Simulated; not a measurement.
# Trial inputs on Sn2Ir

All trials start from this input:

```yaml
crystal:
  lattice:
    - [0.0, 3.169, 3.169]
    - [3.169, 0.0, 3.169]
    - [3.169, 3.169, 0.0]
  atoms:
    - { symbol: Sn, position: [0.25, 0.25, 0.25] }
    - { symbol: Sn, position: [0.75, 0.75, 0.75] }
    - { symbol: Ir, position: [0.0, 0.0, 0.0] }
basis:
  ecutwfc: 420
kpoints:
  mp_grid: { grid: [4, 4, 4] }
hamiltonian:
  xc: pbe
scf:
  occupations: { method: gaussian, width: 0.1 }
output:
  forces: true
  stress: true
  eigenvalues: true
```

Command:

```bash
dft run input.yaml --threads 1 --pin off --max-ram 1331MiB --backend cpu --events-out ev --progress --plain --runs-dir out
```

The run converges in 6 SCF iterations on 8 irreducible k-points: pressure 4.24 GPa, no gap.

These settings were drawn at random to show what each does; none of the numbers is a converged property of the crystal. Each trial's input is given as a difference from the reference's; energies are extrapolated to zero smearing where there is one, and pressure is positive in compression.

Trial 1:

```diff
 basis:
-  ecutwfc: 420
+  ecutwfc: "8 Ha"
 hamiltonian:
-  xc: pbe
+  xc: pbesol
```

The run converges in 7 SCF iterations on 8 irreducible k-points: pressure -1.80 GPa (unreliable at so low a cutoff), no gap. It warns that the cutoff lies under the recommended one, 420 eV for these potentials.

Wall-clock times with 3 atoms in the input: PBEsol single point, 2.5 s; PBE single point, 3.6 s. They ran on one thread (processor not recorded). The times give a sense of scale, and aren't a controlled comparison. The program was a development build.
